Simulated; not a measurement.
InP: ideal shear of a crystal plane

Method: DFT PBE, scalar-relativistic, plane waves, PAW. Settings: plane waves to 420 eV, k-mesh 9×9×4 (Γ-centred), Gaussian smearing 0.05 eV. No spin polarisation. Energies are free energies at this smearing, counted from the undisturbed cell; pressure is positive in compression.

Reference structure (relaxed at this level):

```xyz
6
Lattice="2.9800 -2.9800 0.0000 2.9800 0.0000 -2.9800 5.9601 5.9601 5.9601" Properties=species:S:1:pos:R:3 pbc="T T T"
In    4.7186   -1.2415   -1.2415
In    4.7186    4.7186    4.7186
In    4.7186    1.7386    1.7386
P     9.1886    3.2286    3.2286
P     3.2286    3.2286    3.2286
P     3.2286    0.2485    0.2485
```

The cut lies on the cell's a–b face, a (1 -1 1) plane (indices in the standard cell, whose axes needn't be the Cartesian ones shown) of area 15.38 Å², between layers 2.58 Å apart. Vector c is tilted by f times 1·a + 0·b (length 4.214 Å) with the atoms' Cartesian places fixed: one unrelaxed fault a cell. The traction is dγ/du, the slope of γ against the slip u in Å. Some rows repeat others by symmetry and weren't run.

| f | γ (mJ/m²) | traction (GPa) |
| --- | --- | --- |
| 0.0000 | 0 | 0.0 |
| 0.1000 | 57 | 2.8 |
| 0.2000 | 237 | 5.8 |
| 0.3000 | 529 | 7.7 |
| 0.4000 | 834 | 6.1 |
| 0.5000 | 973 | 0.0 |
| 0.6000 | 834 | -6.1 |
| 0.7000 | 529 | -7.7 |
| 0.8000 | 237 | -5.8 |
| 0.9000 | 57 | -2.8 |

Q: Read off the first barrier and the stress needed to climb it, and compare with Frenkel's sinusoid.

A: The first sampled maximum lies at f = 0.500, a slip of 2.11 Å, with γ ≈ 973 mJ/m², which stands in for the unstable fault energy γ_us, and the steepest sampled slope before it is 7.7 GPa. A sinusoid γ = γ_us sin²(πu/λ) with its maximum there has λ = 4.21 Å and a largest slope πγ_us/λ = 7.3 GPa (1 mJ/m² per Å = 0.01 GPa). The stand-in is too high: the stress and forces give a traction of 2.0 GPa across the line at this point, so it is no saddle, and slip that bends off the line crosses lower.

Q: Is there a metastable fault on this line?

A: Apart from points where γ returns to about zero, no local minimum shows among the samples, so at this sampling the line offers no fault for a dislocation to split on; a fault can still lie off the line.

The cut is rigid; relaxing the faces lowers these energies and usually the stresses.

Cost: 6 runs of about 7.2 core-minutes in all, on Arm Neoverse V2 (shared hosts).